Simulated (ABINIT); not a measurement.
**YN in ABINIT: the effect of functional**

YN:

```
Y N
1.0
     0.00000    2.43850    2.43850
     2.43850    0.00000    2.43850
     2.43850    2.43850    0.00000
Y N
1 1
Direct
  0.00000 0.00000 0.00000
  0.50000 0.50000 0.50000
```

Alike in all runs:

| Item | Value |
| --- | --- |
| Program | ABINIT 10.8.3 (patched build) |
| Task | band structure |
| k mesh | 9 × 9 × 9 |
| Occupations | fermi-dirac, width 0.05 eV |
| Spin | no spin polarisation |

Problem. One run gave: gap on the mesh 1.22 eV. Which functional did it use?
A. PBEsol
B. LDA
C. TB-mBJ
D. r2SCAN

Solution. C.

| functional | potentials or basis | cutoff | gap on the mesh (eV) |
| --- | --- | --- | --- |
| LDA | JTH PAW LDA v2.0 | 707 eV | 0.15 |
| PBEsol | JTH PAW PBE v2.0 | 707 eV | 0.16 |
| r2SCAN | JTH PAW PBE v2.0 | 844 eV | 0.60 |
| TB-mBJ | JTH PAW LDA v2.0 | 844 eV | 1.22 |

Caveats: the constant c of TB-mBJ comes from the pseudo density here, which moves gaps by up to 0.3 eV between sets of potentials (some runs).

A k mesh can miss the band edges.

Runs at the PBE level aren't shown here.

Wall-clock times with 2 atoms in the input: LDA band structure, 56 s; PBEsol band structure, 66 s; r2SCAN band structure, 5.4 min; TB-mBJ band structure, 9.4 min. They ran on one thread of Intel Xeon Platinum 8259CL (Skylake/Cascade Lake). The times give a sense of scale, and aren't a controlled comparison. The hosts were shared with other jobs.
